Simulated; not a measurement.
## AlIn₂N₃: enthalpy under pressure, worked through

These are results of an electronic-structure code, DFT PBE, scalar-relativistic, plane waves, PAW, not measurements. Settings: 420 eV cutoff, 6×6×6 k-mesh, Gaussian smearing of 0.02 eV, no spin polarisation.

Starting point, cell and atoms relaxed:

```xyz
12
Lattice="5.1453 -2.9614 0.0000 5.1453 2.9614 0.0000 0.0000 0.0000 5.5002" Properties=species:S:1:pos:R:3 pbc="T T T"
Al    5.1453    0.9409    5.4409
Al    5.1453   -0.9409    2.6908
In    6.8113   -1.9337    5.4301
In    3.4793   -1.9337    5.4301
In    3.4793    1.9337    2.6800
In    6.8113    1.9337    2.6800
N     6.7000   -1.8843    2.1197
N     3.5907   -1.8843    2.1197
N     3.5907    1.8843    4.8698
N     6.7000    1.8843    4.8698
N     5.1453    0.7801    1.8563
N     5.1453   -0.7801    4.6065
```

Cell and atoms were relaxed at each target pressure within the start's symmetry (Cmc2_1), at zero temperature; other phases can be more stable under pressure. H = E + PV with P the target; E is the free energy at the smearing used, whose derivative the pressure is, per atom and counted from zero pressure.

```tsv
P (GPa)	V (Å³/atom)	E − E0 (meV)	H − H0 (meV)
0	13.968	0.0	0.0
1	13.871	0.3	86.9
4	13.607	4.4	344.1
12	13.006	33.9	1008.0
25	12.254	119.2	2031.4
```

Q: Thermodynamics gives dH/dP = V along a relaxed path. Integrate V over P by the trapezoid rule and compare with the computed enthalpies.

A: With 1 eV/Å³ = 160.22 GPa, each step adds the mean volume times ΔP / 160.22:
```
P (GPa)  ∫V dP (meV) H − H0 (meV) difference (meV)
      1         86.9          86.9               0.0
      4        344.1         344.1               0.0
     12       1008.5        1008.0               0.6
     25       2033.3        2031.4               2.0
```

V(P) curves upward, so the trapezoid rule runs high; integrating a smooth curve through the same points (P as a polynomial of degree 4 in ln V) puts that excess at about 2.4 meV at 25 GPa, against the 2.0 meV found.

Q: At 25 GPa, how much of the enthalpy change is stored energy and how much is the PV term?

A: E rises by 119 meV/atom and PV is 25 × 12.254 / 160.22 = 1912 meV/atom, so PV makes 94 % of ΔH. So between rival structures at high pressure a small difference in volume can outweigh the difference in energy: 1 % of this volume is worth 19.1 meV/atom at this pressure.

Q: What bulk modulus do the lowest pressures give?

A: From the pressures that the runs reached, -1.02 GPa (14.069 Å³) and 1.02 GPa (13.871 Å³), B = −ΔP/Δln V = 2.04 / 0.0141 = 144 GPa, a mean over that range.

Q: The gap is 0.853 eV at -1.02 GPa and 0.914 eV at 1.02 GPa. What pressure coefficient and volume deformation potential follow?

A: dE_g/dP = 30.0 meV/GPa, and a_V = dE_g/d ln V = −B dE_g/dP = -4.31 eV. A gap that opens under pressure, with a_V of several eV below zero, is what an s-like antibonding conduction edge gives, since compression pushes it up. If the edges move to other points of the zone within the range, this is a mean of two slopes. Gaps are Kohn–Sham gaps over the whole zone.

Cost: 11 of the runs behind this (inputs of 12 atoms) took 35 s to 2.1 min of wall time each (median 92 s), on 2 threads of AMD EPYC 7R43 (Zen 3) or AMD EPYC 9R45 (Zen 5). For example: PBE cell relaxation, 35 s. Launch command: `dft run input.yaml --threads 2 --pin off --max-ram 5120MiB --backend cpu --events-out ev --progress --plain --runs-dir out`. The hosts were shared with other jobs. The program was a development build.
